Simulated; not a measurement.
**Debugging a calculation of BaTiO$_{3}$**

Intended: BaTiO$_{3}$, PBE, plane waves and PAW. The input:

```yaml
crystal:
  lattice:
    - [2.8276681575, 1.6325549719, 2.317731608]
    - [-2.8276681575, 1.6325549719, 2.317731608]
    - [0.0, -3.2651099438, 2.317731608]
  atoms:
    - { symbol: Ba, position: [-0.0100742193, 0.0036607671, 0.0140354201] }
    - { symbol: Ti, position: [0.5163226505, 0.5381377369, 0.5017909047] }
    - { symbol: O, position: [0.4784988452, 0.4567842957, 1.0038430295] }
    - { symbol: O, position: [0.5073310973, 0.9814068025, 0.4668711374] }
    - { symbol: O, position: [1.0018513726, 0.4751605502, 0.4520320876] }
basis:
  ecutwfc: 420
kpoints:
  mp_grid: { grid: [6, 6, 6] }
hamiltonian:
  xc: pbe
scf:
  occupations: { method: gaussian, width: 0.02 }
output:
  forces: true
  stress: true
  eigenvalues: true
relax:
  adjacent_minimum: "off"
  f_tol: 0.005
  max_steps: 2
  cell: { stress_tol: 0.05 }
```

Command:

```bash
dft run input.yaml --threads 1 --pin off --max-ram 2560MiB --backend cpu --events-out ev --progress --plain --runs-dir out
```

Output, shortened (HF is the Harris–Foulkes energy, dr2 the density residual in eV):

```text
Basis set: ecut = 420 eV, 1237 PW (Γ), exchange–correlation on 54×54×54 points (8 copies of the dense FFT grid, shifted against one another)
Bands: 25, of which v1, the nominal top of the filled ones, is band 20 counted from 1 (19 counted from 0)
Symmetry: 1 space group operations
Space group: P1 (ITA 1), of the structure as read, at distance tolerance 4.0e-5 Å
k-points: 112 of 216 (time reversal used)
Initial density: superposition of atomic densities, corrected by the library's trained network
SCF iter   1: HF=-10159.186485 eV  Δρ=1.61e-3  dr2=1.06e-3
SCF iter   2: HF=-10159.186949 eV  Δρ=8.44e-4  dr2=2.78e-4
SCF iter   3: HF=-10159.187173 eV  Δρ=1.26e-4  dr2=1.36e-5
SCF iter   4: HF=-10159.187248 eV  Δρ=5.13e-5  dr2=1.87e-6
   ...
SCF 1 converged in 6 iterations: F = -10159.187248 eV  dr2 = 9.04e-9
relax step   1: F+E_penalty+E_count = -10159.18724825 eV  Δ(F+E_penalty+E_count) = +0.000e0 eV  max|allowed force component| = 1.771e0 eV/Å  Δτ_max = 0.0000 Å  P = +5.571 GPa  Ω = 64.196 Å³  (6 SCF iters, dr2 threshold 1.00e-7 eV, accepted)
Crystal: 5 atoms, lattice volume = 68.293 Å³
Basis set: ecut = 420 eV, 1355 PW (Γ), exchange–correlation on 54×54×54 points (8 copies of the dense FFT grid, shifted against one another)
Initial density: handed on by an earlier stage of this run
SCF iter   8: HF=-10159.462713 eV  Δρ=3.06e-6  dr2=5.67e-9
SCF iter   9: HF=-10159.462713 eV  Δρ=1.12e-6  dr2=8.67e-10
SCF iter  10: F=-10159.462713 eV  HF=-10159.462713 eV  Δρ=2.33e-7  dr2=4.74e-11
SCF 2 converged in 10 iterations: F = -10159.462713 eV  dr2 = 4.74e-11
relax step   2: F+E_penalty+E_count = -10159.46271258 eV  Δ(F+E_penalty+E_count) = -2.755e-1 eV  max|allowed force component| = 8.052e-1 eV/Å  Δτ_max = 0.1941 Å  P = -3.160 GPa  Ω = 68.293 Å³  energy of the carried Pulay correction = -1.370e-2 eV  (10 SCF iters, accepted)
Step failed. What follows is not a result of the run: it is the report of the last solve that finished, which converged after 10 SCF iterations.
Free energy (F): -10159.462713 eV
E sigma→0 (E₀):  -10159.462713 eV
Fermi energy:    10.461611 eV
--- Forces (eV/Å), atoms counted from 1 ---
  atom   1  Ba    -0.01512316    -0.43035463    -0.68665881
  atom   2  Ti     0.11883484     0.33457162     0.80518770
  atom   3  O     -0.00894573    -0.29698437    -0.05807811
  atom   4  O     -0.52700383     0.26502244    -0.03724889
  atom   5  O      0.43224735     0.12773278    -0.02322085
--- Stress (GPa, compression-positive) ---
       -2.620065      -1.531941      -1.679449
       -1.531941      -4.181241       0.932200
       -1.679449       0.932200      -4.237112
  P = ⅓ Tr σ = -3.6795 GPa (-36.795 kbar)
```

Task: Which fault does the input hold?
A. Lattice vectors converted from bohr twice
B. Too few SCF iterations allowed
C. A relaxation cut at too few steps
D. An SCF threshold too tight for the iterations allowed
E. Plain mixing at a large step in a long cell

Result: C. Forces or stress still stood over their tolerances at the last step allowed. The cure is more steps.

Fix:

```diff
 relax:
-  max_steps: 2
+  max_steps: 100
```

Result of the mended run: a largest force of 0.003 eV/Å, a gap on the mesh of 2.62 eV.

The mended run took 4.3 min on 1 thread of Arm Neoverse V1, on a shared host, peak memory 0.49 GiB.